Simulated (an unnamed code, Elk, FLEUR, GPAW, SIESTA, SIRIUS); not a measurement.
## MgSe: 6 runs at one level of theory

```
CELL_PARAMETERS angstrom
0.00000 2.72550 2.72550
2.72550 0.00000 2.72550
2.72550 2.72550 0.00000
ATOMIC_POSITIONS crystal
Se 0.50000 0.50000 0.50000
Mg 0.00000 0.00000 0.00000
```

Alike in all runs: task band structure; functional LDA; k mesh 8 × 8 × 8; occupations fermi-dirac, width 0.05 eV; no spin polarisation; no spin-orbit coupling. LDA stands for any of its common fits. Pressure is positive in compression and, in plane waves, holds the error of the finite cutoff. Gaps are the smaller of the mesh's and the band path's.

| program and potentials | plane-wave cutoff (eV) | notes | band gap (eV) | pressure (GPa) |
| --- | --- | --- | --- | --- |
| Elk, all-electron APW+lo | - | - | 1.66 | - |
| SIRIUS, all-electron FP-LAPW, apw+lo standard | - | - | 1.66 | - |
| SIESTA, files PseudoDojo sr-lda-0.4.1-standard, DZP (energy shift 0.003 Ry; two zetas on semicore shells) | - | atomic basis; 13 valence electrons an atom on average | 1.76 | 0.06 |
| FLEUR, all-electron, FLAPW | - | - | 1.66 | - |
| unnamed code, all-electron LAPW, scalar-relativistic | - | - | ? | ? |
| GPAW, the program's PAW data sets (release 1.2.1) made for this functional | 800 | 8 valence electrons an atom on average | 1.66 | -2.07 |

Task: Estimate from the other rows what the run with the unnamed code, all-electron LAPW, scalar-relativistic gave.

Result: Band gap 1.66 eV; pressure -2.10 GPa. The other rows, which needn't bracket it: band gap 1.66 to 1.76; pressure -2.07 to 0.06.

Cost: LDA band structure in the unnamed code, 2.1 s on one thread. The hosts were shared, and the unnamed code was a development build.
